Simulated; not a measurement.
**Relaxing Ti8Al8C**

These are results of DFT PBE, scalar-relativistic, plane waves, PAW, not measurements. (420 eV cutoff, 4×4×4 k-mesh, shifted by half a step, Gaussian smearing of 0.10 eV, no spin polarisation)

What was changed: C interstitial, charge +0, atoms relaxed.

In a supercell of 17 atoms the defect feels its periodic images, and the cell reads as a metal on the mesh, so a level in the gap can't be told from a carrier in the bands.

Spin polarisation was left out.

Command:

```bash
dft run input.yaml --threads 4 --pin off --max-ram 10240MiB --backend cpu --events-out ev --progress --plain --runs-dir out
```

Input:

```yaml
crystal:
  lattice:
    - [5.6432814777, 0.0, 4.0782742132]
    - [0.0, -5.6432814777, -4.0782742132]
    - [0.0, 5.6432814777, -4.0782742132]
  atoms:
    - { symbol: Ti, position: [0.25, 0.5, 0.25] }
    - { symbol: Ti, position: [0.25, 0.25, 0.5] }
    - { symbol: Ti, position: [0.25, 0.75, 0.0] }
    - { symbol: Ti, position: [0.25, 0.0, 0.75] }
    - { symbol: Ti, position: [0.75, 0.25, 0.0] }
    - { symbol: Ti, position: [0.75, 0.5, 0.75] }
    - { symbol: Ti, position: [0.75, 0.0, 0.25] }
    - { symbol: Ti, position: [0.75, 0.75, 0.5] }
    - { symbol: Al, position: [0.5, 0.75, 0.75] }
    - { symbol: Al, position: [0.5, 0.5, 0.0] }
    - { symbol: Al, position: [0.5, 0.0, 0.5] }
    - { symbol: Al, position: [0.5, 0.25, 0.25] }
    - { symbol: Al, position: [0.0, 0.5, 0.5] }
    - { symbol: Al, position: [0.0, 0.75, 0.25] }
    - { symbol: Al, position: [0.0, 0.25, 0.75] }
    - { symbol: Al, position: [0.0, 0.0, 0.0] }
    - { symbol: C, position: [0.0152472077, 0.7574863535, 0.7370513733] }
basis:
  ecutwfc: 420
  xc_grid: 2
kpoints:
  mp_grid: { grid: [4, 4, 4], shift: [0.5, 0.5, 0.5] }
hamiltonian:
  xc: pbe
scf:
  occupations: { method: gaussian, width: 0.1 }
output:
  forces: true
  stress: false
  eigenvalues: true
relax:
  adjacent_minimum: "off"
  f_tol: 0.02
  max_steps: 60
```

F is the free energy.

Steps:

```
step F − F(1) (eV) largest force component (eV/Å)
   1         0.0000                           2.720
   2        -0.3843                           1.417
   3        -0.5119                           0.523
   4        -0.5352                           0.016
   5        -0.5352                           0.016
```

Relaxed structure:

```cif
data_structure
_symmetry_space_group_name_H-M 'P 1'
_symmetry_Int_Tables_number 1
_cell_length_a 6.9627
_cell_length_b 6.9627
_cell_length_c 6.9627
_cell_angle_alpha 108.290
_cell_angle_beta 110.065
_cell_angle_gamma 110.065
_cell_volume 259.76
loop_
_atom_site_label
_atom_site_type_symbol
_atom_site_fract_x
_atom_site_fract_y
_atom_site_fract_z
_atom_site_occupancy
Ti1 Ti 0.24709 0.49627 0.24883 1
Ti2 Ti 0.24735 0.25059 0.49555 1
Ti3 Ti 0.25965 0.75047 0.00813 1
Ti4 Ti 0.25974 0.00950 0.74953 1
Ti5 Ti 0.75474 0.25050 0.00284 1
Ti6 Ti 0.74219 0.49150 0.74898 1
Ti7 Ti 0.75459 0.00439 0.24943 1
Ti8 Ti 0.74198 0.75049 0.49058 1
Al1 Al 0.50084 0.75042 0.74927 1
Al2 Al 0.50106 0.50066 0.99938 1
Al3 Al 0.50062 0.00009 0.49913 1
Al4 Al 0.50103 0.25043 0.24923 1
Al5 Al 0.00092 0.49753 0.49629 1
Al6 Al 0.00085 0.75047 0.24931 1
Al7 Al 0.00090 0.25041 0.74905 1
Al8 Al 0.00071 0.00316 0.00220 1
C1 C 0.00099 0.75061 0.74932 1
```

The run converged. The run took 40 s on 4 threads of Intel(R) Xeon(R) 6975P-C (Granite Rapids), on a shared host, peak memory 1.2 GiB.